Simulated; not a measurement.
## Ba₃Cr₂O₈ at several levels of theory

One geometry, relaxed with PBE, and single points on it; plane waves with PAW potentials, scalar-relativistic unless the row names spin-orbit coupling. Collinear spin, ending at 2.0 μB a primitive cell. Meshes are on the primitive cell of 13 atoms. Gaps are the least over mesh and band path; pressure is positive in compression. Smearing is Gaussian, 0.10 eV.

Space group R-3m:H (No. 166). a = 5.805 Å, b = 5.805 Å, c = 21.484 Å, α = 90.00°, β = 90.00°, γ = 120.00°
```json
{"atom": "Ba", "site": "3a", "symmetry": "-3m", "x": "0.0000", "y": "0.0000", "z": "0.0000"}
{"atom": "Ba", "site": "6c", "symmetry": "3m", "x": "0.3333", "y": "0.6667", "z": "0.8731"}
{"atom": "Cr", "site": "6c", "symmetry": "3m", "x": "0.6667", "y": "0.3333", "z": "0.7402"}
{"atom": "O", "site": "18h", "symmetry": ".m", "x": "0.8271", "y": "0.1729", "z": "0.8992"}
{"atom": "O", "site": "6c", "symmetry": "3m", "x": "0.3333", "y": "0.6667", "z": "0.9948"}
```

```json
{"level": "PBE", "cutoff (eV)": "420", "k mesh": "6×6×6", "gap (eV)": "0", "pressure (GPa)": "0.0", "largest moment (μB)": "0.72", "rough cost with bands (core-min)": "3"}
```

Q: What do r2SCAN, LDA give on the same cell?

A:
```json
{"level": "r2SCAN", "cutoff (eV)": "500", "k mesh": "6×6×6", "gap (eV)": "0.23", "pressure (GPa)": "-2.8", "largest moment (μB)": "0.77", "rough cost with bands (core-min)": "40"}
{"level": "LDA", "cutoff (eV)": "420", "k mesh": "6×6×6", "gap (eV)": "0", "pressure (GPa)": "-8.2", "largest moment (μB)": "0.69", "rough cost with bands (core-min)": "3"}
```

The state reached may not be the lowest one. Spin-orbit coupling is left out except in a row that names it, which matters for the bands of heavy elements. Moments started parallel, and an antiferromagnetic order may lie lower.

Hardware used for the timed runs behind this: 4 threads of Intel Xeon 6975P-C (Granite Rapids). The hosts were shared with other jobs. The program was a development build.
